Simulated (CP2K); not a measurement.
**PtRh: work function with PBE**

The system is PtRh, a slab with vacuum.

```
Rh Pt
1.0
     2.74052    0.00000    0.00000
    -1.37026    2.37336    0.00000
     0.00000    0.00000   26.19060
Rh Pt
3 3
Direct
  0.33333 0.66667 0.28636
  0.00000 0.00000 0.45727
  0.66667 0.33333 0.62818
  0.66667 0.33333 0.37182
  0.33333 0.66667 0.54273
  0.00000 0.00000 0.71364
```

The cell isn't the ideal one: the (0 0 1) slab of PtRh, cut from the database cell, not relaxed.

```yaml
Program: CP2K 2026.2
Task: work function
Functional: PBE
Potentials_or_basis: POTENTIAL_UZH Rh GTH-PBE-q17, Pt GTH-PBE-q18; TZVP-MOLOPT-PBE-GTH basis
Density_cutoff: 6123 eV
k_mesh: 11 × 11 × 1
Occupations: fermi-dirac, width 0.05 eV
Spin: no spin polarisation
SCF_solver: diagonalisation with k points
Quickstep_method: GPW
EPS_DEFAULT: 1.0E-10
EPS_SCF: 1.0E-6
MAX_SCF: 100
SCF_GUESS: ATOMIC
k_points_reduced_by_the_point_group: yes
Mesh_centred_on_Gamma: yes
CHOLESKY: OFF
EPS_EIGVAL: 1.0E-7
MIXING_METHOD: BROYDEN_MIXING
MIXING_ALPHA: 0.2
NBUFFER: 8
NGRIDS: 5
Basis_sets: Rh TZVP-MOLOPT-PBE-GTH-q17, Pt TZVP-MOLOPT-PBE-GTH-q18
Potentials: Rh GTH-PBE-q17 of POTENTIAL_UZH, Pt GTH-PBE-q18 of POTENTIAL_UZH
ADDED_MOS: "[36]"
Surface_dipole_correction: yes
MPI_ranks: 2
REL_CUTOFF_Ry: 60 Ry
SURF_DIP_POS_A: 0 Å
MIXING_BETA_1/bohr: 1.5 1/bohr
CUTOFF_of_the_grids: 450 Ry
```

| Quantity | Value |
| --- | --- |
| Largest force | 0.299 eV/Å |
| Band gap on the k mesh | none (metal or under the smearing width) |
| Mulliken charges | Rh -0.05, -0.10; Pt +0.10, +0.04 e |
| Hirshfeld charges | Rh -0.03, -0.01; Pt +0.04, +0.03, -0.01 e |
| Work function of the upper face | 5.53 eV |
| Work function of the lower face | 5.28 eV |

Forces in eV/Å, atoms in the order of the input:
```
Rh   0.000  0.000 -0.066
Pt   0.000  0.000 -0.041
Rh   0.000  0.000 -0.137
Pt   0.000  0.000  0.122
Rh   0.000  0.000 -0.176
Pt   0.000  0.000  0.299
```

It took 4 min on 2 MPI ranks on Arm Neoverse V1, on a shared host.

Caveat: Mulliken charges move with the basis; the basis of atomic orbitals isn't converged, which shifts pressures, moduli and gaps. Spin-orbit coupling is left out, which matters for the levels of Pt.
